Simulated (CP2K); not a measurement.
Bi2Pd (Urvantsevite) under changes of volume

One of the cells (24.458 Å³/atom); the others are scaled copies at fixed shape and fractional positions:

```xyz
3
Lattice="6.9131 0.0000 0.0000 5.2781 4.4646 0.0000 -6.0956 -2.2323 2.3773" Properties=species:S:1:pos:R:3 pbc="T T T"
Bi    7.7658    2.8440    0.0000
Bi    4.4254    1.6207    0.0000
Pd    0.0000    0.0000    0.0000
```

- Program: CP2K 2026.2
- Functional: PBEsol
- Potentials or basis: POTENTIAL_UZH Bi GTH-PBE-q5, Pd GTH-PBE-q18; TZVP-MOLOPT-PBE-GTH basis
- Density cutoff: 6803 eV
- k mesh: 11 × 11 × 11
- Occupations: fermi-dirac, width 0.05 eV
- Spin: no spin polarisation

| volume (Å³/atom) | energy over the lowest point (meV/atom) | pressure (GPa) | largest force (eV/Å) |
| --- | --- | --- | --- |
| 22.990 | 57.90 | 9.5 | 0.617 |
| 23.480 | ? | ? | ? |
| 23.969 | 15.47 | 4.6 | 0.301 |
| 24.458 | 4.74 | 2.5 | 0.163 |
| 24.947 | 0.00 | 0.7 | 0.037 |
| 25.436 | 0.60 | -1.0 | 0.078 |
| 25.925 | 5.97 | -2.5 | 0.183 |

Problem. What does the run at 23.480 Å³/atom give?

Solution. Energy over the lowest point 32.92 meV/atom; pressure 6.9 GPa; largest force 0.451 eV/Å.

Worked out: A Birch-Murnaghan fit of order 3 (a polynomial in V^(-2/3)) to the other rows has its minimum at 25.13 Å³/atom with B0 = V·E''(V) = 86 GPa and B' = 4.8 at fixed shape and positions, which overstates the stiffness. It gives 32.90 meV/atom at 23.480 Å³/atom, against the run's 32.92, and -dE/dV = 6.9 GPa, against 6.9.

Energies are extrapolated to zero smearing.

Caveats: the potentials were made for another functional, which shifts forces and pressure; the basis of atomic orbitals isn't converged, which shifts pressures, moduli and gaps.

Run times: 7 timed runs behind this (PBEsol single point; inputs of 3 atoms) took 2.9 to 3.5 min of wall time each (median 3.1 min), on one thread of Arm Neoverse V2. Launch command: `OMP_NUM_THREADS=1 cp2k.psmp -i bi2pd_eos.inp -o bi2pd_eos.out`. The hosts were shared, so the times are rough.
